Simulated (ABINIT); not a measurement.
# NbTe2 (P1) in ABINIT: single point with PBEsol

Aim: the single point of NbTe2 with PBEsol.

Everything below comes from runs of ABINIT 10.8.3 (patched build). Logs are shortened: lines on timing, memory, paths and dates and some standing lists are left out, and cuts for length are marked. The log counts tension as positive stress, the text compression.

### 1 The cell of the first run

The typed cell holds 3 atoms: a = 3.720 Å, b = 3.720 Å, c = 7.148 Å, α = 90.00°, β = 90.00°, γ = 120.00°.

The cell comes from a database or a generator and needn't be the stable form of this composition.

### 2 Single point, PBEsol (atoms moved at random, drawn with an rms of 0.05 Å)

run.abi

```
# Pseudopotentials
pp_dirpath "./"
pseudos "Te.upf, Nb.upf"

# Structure
acell 7.0306581664 7.0306581663 13.5082658911
rprim
     1.0000000000     0.0000000000     0.0000000000
    -0.5000000000     0.8660254038     0.0000000000
     0.0000000000     0.0000000000     1.0000000000
ntypat 2
znucl 52 41
natom 3
typat 1 1 2
xcart
    -0.0284319816     4.1200112566     3.3926955364
     3.5451601658     2.0908450385    10.0123266785
     0.0348720645     0.0199344974    -0.0007564629
chkprim 0
chksymtnons 0
tolsym 1.0e-6

# Plane-wave basis
ecut 41.0

# k points
kptopt 1
ngkpt 8 8 4
nshiftk 1
shiftk 0.0 0.0 0.0

# Exchange and correlation
ixc -116133

# Bands and occupations
nband 27
occopt 3
tsmear 0.00183747

# SCF cycle
nstep 100
tolvrs 1.0e-10

# Output
iomode 3
prtwf 0
prtden 0
prteig 0
prtebands 0
enunit 1
```

Potentials or basis: PseudoDojo NC SR PBEsol v0.4.1 standard.

Launch:

```console
abinit run.abi > log 2>&1
```

run.abo:

```text
.Version 10.8.3 of ABINIT
 Symmetries : space group P1 (#  1); Bravais aP (primitive triclinic)
================================================================================
 Values of the parameters that define the memory need of the present run
     intxc =       0    ionmov =       0      iscf =       7    lmnmax =       6
     lnmax =       6     mgfft =      80  mpssoang =       3    mqgrid =    3894
     natom =       3  nloc_mem =       1    nspden =       1   nspinor =       1
    nsppol =       1      nsym =       1    n1xccc =    2501    ntypat =       2
    occopt =       3   xclevel =       2
       mpw =        7292          nfft =      162000          nkpt =         132
================================================================================
================================================================================

--------------------------------------------------------------------------------
------------- Echo of variables that govern the present computation ------------
--------------------------------------------------------------------------------
 -outvars: echo values of preprocessed input variables --------
            acell      7.0306581664E+00  7.0306581663E+00  1.3508265891E+01 Bohr
              amu      1.27600000E+02  9.29063800E+01
          chkprim           0
      chksymtnons           0
             ecut      4.10000000E+01 Hartree
           enunit           1
                       outvar_i_n : Printing only first  50 k-points.
              ixc     -116133
                       outvar_i_n : Printing only first  50 k-points.
         kptrlatt        8    0    0      0    8    0      0    0    4
          kptrlen      5.40330636E+01
            natom           3
            nband          27
            ngfft          45      45      80
             nkpt         132
            nstep         100
             nsym           1
           ntypat           2
                       prtocc : prtvol=0, do not print more k-points.
           occopt           3
           prtden           0
        prtebands           0
           prteig           0
            prtwf           0
            rprim      1.0000000000E+00  0.0000000000E+00  0.0000000000E+00
                      -5.0000000000E-01  8.6602540380E-01  0.0000000000E+00
                       0.0000000000E+00  0.0000000000E+00  1.0000000000E+00
          spgroup           1
           tolsym      1.00000000E-06
           tolvrs      1.00000000E-10
           tsmear      1.83747000E-03 Hartree
            typat      1  1  2
                       outvars : Printing only first  50 k-points.
           xangst     -1.5045556713E-02  2.1802160642E+00  1.7953371602E+00
                       1.8760179675E+00  1.1064275452E+00  5.2982951028E+00
                       1.8453501818E-02  1.0548881728E-02 -4.0030292730E-04
            xcart     -2.8431981600E-02  4.1200112566E+00  3.3926955364E+00
                       3.5451601658E+00  2.0908450385E+00  1.0012326678E+01
                       3.4872064500E-02  1.9934497400E-02 -7.5646290000E-04
             xred      3.3428699999E-01  6.7666199999E-01  2.5115700000E-01
                       6.7594099999E-01  3.4339599999E-01  7.4120000000E-01
                       6.5970000023E-03  3.2740000061E-03 -5.6000000748E-05
            znucl       52.00000   41.00000

================================================================================

 chkinp: Checking input parameters for consistency.

================================================================================
== DATASET  1 ==================================================================

--- !DatasetInfo
iteration_state: {dtset: 1, }
dimensions: {natom: 3, nkpt: 132, mband: 27, nsppol: 1, nspinor: 1, nspden: 1, mpw: 7292, }
cutoff_energies: {ecut:  41.0, pawecutdg:  -1.0, }
electrons: {nelect:   4.50000000E+01, charge:   0.00000000E+00, occopt:   3.00000000E+00, tsmear:   1.83747000E-03, }
meta: {optdriver: 0, ionmov: 0, optcell: 0, iscf: 7, paral_kgb: 0, }
...

 Real(R)+Recip(G) space primitive vectors, cartesian coordinates (Bohr,Bohr^-1):
 R(1)=  7.0306582  0.0000000  0.0000000  G(1)=  0.1422342  0.0821190  0.0000000
 R(2)= -3.5153291  6.0887286  0.0000000  G(2)=  0.0000000  0.1642379  0.0000000
 R(3)=  0.0000000  0.0000000 13.5082659  G(3)=  0.0000000  0.0000000  0.0740287
 Unit cell volume ucvol=  5.7825873E+02 bohr^3
 Angles (23,13,12)=  9.00000000E+01  9.00000000E+01  1.20000000E+02 degrees

 getcut: wavevector=  0.0000  0.0000  0.0000  ngfft=  45  45  80
         ecut(hartree)=     41.000   => boxcut(ratio)=   2.05463

--- Pseudopotential description ------------------------------------------------
- pspini: atom type   1  psp file is ./Te.upf
12 -116133 2 -1 1294                          pspcod,pspxc,lmax,lloc,mmax
     nproj     2     2     2

- pspini: atom type   2  psp file is ./Nb.upf
12 -116133 2 -1 1660                          pspcod,pspxc,lmax,lloc,mmax
     nproj     2     2     2

   4.01945086E+03                                ecore*ucvol(ha*bohr**3)
--------------------------------------------------------------------------------

================================================================================

--- !BeginCycle
iteration_state: {dtset: 1, }
solver: {iscf: 7, nstep: 100, nline: 4, wfoptalg: 0, }
tolerances: {tolvrs: 1.00E-10, }
...

     iter   Etot(hartree)      deltaE(h)  residm     vres2
 ETOT  1  -271.34490815511    -2.713E+02 1.006E+00 1.645E+03
 ETOT  2  -270.54328208558     8.016E-01 1.357E-01 2.107E+04
 ETOT  3  -271.65388552575    -1.111E+00 1.645E-02 1.109E+01
 ETOT  4  -271.65468706146    -8.015E-04 1.102E-02 1.546E+01
 ETOT  5  -271.65507458026    -3.875E-04 2.807E-03 1.235E+00
 ETOT  6  -271.65511320168    -3.862E-05 3.976E-03 4.342E-01
 ETOT  7  -271.65512510824    -1.191E-05 2.127E-03 1.564E-03
 ETOT  8  -271.65512516030    -5.205E-08 9.379E-04 9.106E-05
 ETOT  9  -271.65512516590    -5.604E-09 3.646E-04 6.855E-06
 ETOT 10  -271.65512516627    -3.683E-10 1.306E-04 3.833E-07
 ETOT 11  -271.65512516628    -1.489E-11 4.913E-05 1.464E-07
 ETOT 12  -271.65512516629    -1.648E-12 1.803E-05 4.370E-10
 ETOT 13  -271.65512516629    -2.217E-12 7.386E-06 1.685E-11

 At SCF step   13       vres2   =  1.69E-11 < tolvrs=  1.00E-10 =>converged.

 Cartesian components of stress tensor (hartree/bohr^3)
  sigma(1 1)=  1.29311994E-04  sigma(3 2)=  1.36781005E-06
  sigma(2 2)=  1.31330246E-04  sigma(3 1)= -1.84753278E-05
  sigma(3 3)=  9.02438506E-05  sigma(2 1)=  7.34965757E-06

--- !ResultsGS
iteration_state: {dtset: 1, }
comment   : Summary of ground state results
lattice_vectors:
- [  7.0306582,   0.0000000,   0.0000000, ]
- [ -3.5153291,   6.0887286,   0.0000000, ]
- [  0.0000000,   0.0000000,  13.5082659, ]
lattice_lengths: [   7.03066,    7.03066,   13.50827, ]
lattice_angles: [ 90.000,  90.000, 120.000, ] # degrees, (23, 13, 12)
lattice_volume:   5.7825873E+02
convergence: {deltae: -2.217E-12, res2:  1.685E-11, residm:  7.386E-06, diffor: null, }
etotal    :  -2.71655125E+02
entropy   :   0.00000000E+00
fermie    :   2.43261306E-01
cartesian_stress_tensor: # hartree/bohr^3
- [  1.29311994E-04,   7.34965757E-06,  -1.84753278E-05, ]
- [  7.34965757E-06,   1.31330246E-04,   1.36781005E-06, ]
- [ -1.84753278E-05,   1.36781005E-06,   9.02438506E-05, ]
pressure_GPa:  -3.4411E+00
xred      :
- [  3.3429E-01,   6.7666E-01,   2.5116E-01, Te]
- [  6.7594E-01,   3.4340E-01,   7.4120E-01, Te]
- [  6.5970E-03,   3.2740E-03,  -5.6000E-05, Nb]
cartesian_forces: # hartree/bohr
- [  2.87495926E-03,  -1.49099742E-03,   1.38609466E-03, ]
- [ -4.03390309E-04,  -1.21692598E-03,   6.79258159E-03, ]
- [ -2.47156895E-03,   2.70792340E-03,  -8.17867624E-03, ]
force_length_stats: {min:   3.52274360E-03, max:   8.96282586E-03, mean:   6.46602655E-03, }
...

 Integrated electronic density in atomic spheres:
 ------------------------------------------------
 Atom  Sphere_radius  Integrated_density
    1        2.00000         11.95592091
    2        2.00000         11.94499586
    3        2.00000          9.37804155
================================================================================

 ----iterations are completed or convergence reached----

 Mean square residual over all n,k,spin=   32.259E-10; max=  73.857E-07
 reduced coordinates (array xred) for    3 atoms
       0.334286999993      0.676661999988      0.251156999999
       0.675940999991      0.343395999987      0.741200000001
       0.006597000002      0.003274000006     -0.000056000001
 rms dE/dt=  5.0257E-02; max dE/dt=  1.1049E-01; dE/dt below (all hartree)
    1      -0.020212793757      0.019184576627     -0.018718328190
    2       0.002836161438      0.005991352405     -0.091750591224
    3       0.017376818515     -0.025176318723      0.110485140306

 cartesian coordinates (angstrom) at end:
    1     -0.01504555671333     2.18021606417747     1.79533716017723
    2      1.87601796746975     1.10642754515319     5.29829510278390
    3      0.01845350181802     0.01054888172773    -0.00040030292730

 cartesian forces (hartree/bohr) at end:
    1      0.00287495926331    -0.00149099742206     0.00138609465531
    2     -0.00040339030938    -0.00121692597953     0.00679258158875
    3     -0.00247156895393     0.00270792340158    -0.00817867624405
 frms,max,avg= 3.9514381E-03 8.1786762E-03  -8.828E-09  1.624E-08 -4.003E-07 h/b

 cartesian forces (eV/Angstrom) at end:
    1      0.14783634932992    -0.07667017009603     0.07127585294203
    2     -0.02074316372240    -0.06257684987536     0.34928858903179
    3     -0.12709318560752     0.13924701997139    -0.42056444197383
 frms,max,avg= 2.0319112E-01 4.2056444E-01  -4.539E-07  8.350E-07 -2.058E-05 e/A
 length scales=  7.030658166400  7.030658166300 13.508265891100 bohr
              =  3.720464076784  3.720464076731  7.148266463539 angstroms
 Fermi (or HOMO) energy (eV) =   6.61948   Average Vxc (eV)= -10.51344
 Eigenvalues (   eV  ) for nkpt= 132  k points:
 kpt#   1, nband= 27, wtk=  0.00391, kpt=  0.0000  0.0000  0.0000 (reduced coord)
 -48.76303  -30.11252  -30.11063  -30.10307  -30.10211  -30.07956  -30.07756  -30.07002
 -30.06934  -30.06219  -30.05396  -24.83326  -24.82835  -24.81365   -5.93109   -4.80515
   1.20885    4.41611    4.43613    5.90217    6.17077    6.59096    6.61289    7.54972
   7.56731   10.03853   10.09777
 prteigrs : prtvol=0 or 1, do not print more k-points.

--- !EnergyTerms
iteration_state     : {dtset: 1, }
comment             : Components of total free energy in Hartree
kinetic             :  1.31864089126440E+02
hartree             :  6.88355253502979E+01
xc                  : -6.17291318397469E+01
Ewald energy        : -1.57927832515189E+02
psp_core            :  6.95095577281126E+00
local_psp           : -2.08169280457840E+02
non_local_psp       : -5.14786785237610E+01
internal            : -2.71654353086987E+02
'-kT*entropy'       : -7.72079302026651E-04
total_energy        : -2.71655125166289E+02
total_energy_eV     : -7.39211253660020E+03
band_energy         : -2.99630312214855E+01
...

 Cartesian components of stress tensor (hartree/bohr^3)
  sigma(1 1)=  1.29311994E-04  sigma(3 2)=  1.36781005E-06
  sigma(2 2)=  1.31330246E-04  sigma(3 1)= -1.84753278E-05
  sigma(3 3)=  9.02438506E-05  sigma(2 1)=  7.34965757E-06

-Cartesian components of stress tensor (GPa)         [Pressure= -3.4411E+00 GPa]
- sigma(1 1)=  3.80449022E+00  sigma(3 2)=  4.02423610E-02
- sigma(2 2)=  3.86386924E+00  sigma(3 1)= -5.43562912E-01
- sigma(3 3)=  2.65506575E+00  sigma(2 1)=  2.16234391E-01

== END DATASET(S) ==============================================================
================================================================================

 -outvars: echo values of variables after computation  --------
            acell      7.0306581664E+00  7.0306581663E+00  1.3508265891E+01 Bohr
           etotal     -2.7165512517E+02
            fcart      2.8749592633E-03 -1.4909974221E-03  1.3860946553E-03
                      -4.0339030938E-04 -1.2169259795E-03  6.7925815887E-03
                      -2.4715689539E-03  2.7079234016E-03 -8.1786762441E-03
            rprim      1.0000000000E+00  0.0000000000E+00  0.0000000000E+00
                      -5.0000000000E-01  8.6602540380E-01  0.0000000000E+00
                       0.0000000000E+00  0.0000000000E+00  1.0000000000E+00
           strten      1.2931199412E-04  1.3133024624E-04  9.0243850553E-05
                       1.3678100495E-06 -1.8475327850E-05  7.3496575694E-06
           xangst     -1.5045556713E-02  2.1802160642E+00  1.7953371602E+00
                       1.8760179675E+00  1.1064275452E+00  5.2982951028E+00
                       1.8453501818E-02  1.0548881728E-02 -4.0030292730E-04
             xred      3.3428699999E-01  6.7666199999E-01  2.5115700000E-01
                       6.7594099999E-01  3.4339599999E-01  7.4120000000E-01
                       6.5970000023E-03  3.2740000061E-03 -5.6000000748E-05
 Calculation completed.
```

Wall time 17 min (1 thread of Arm Neoverse V2, shared host); peak memory 0.48 GiB.

What came out:

* Free energy: -7392.1125 eV
* Pressure: -3.4 GPa
* Largest force: 0.461 eV/Å
* Band gap on the k mesh: none (metal or under the smearing width)
* Valence electrons inside the program's atomic spheres: Te 11.96, 11.95; Nb 9.38

Forces in eV/Å, atoms in the order of the input:
```
Te   0.148 -0.077  0.071
Te  -0.021 -0.063  0.349
Nb  -0.127  0.139 -0.421
```

Spin-orbit coupling is left out, which matters for the levels of Te.
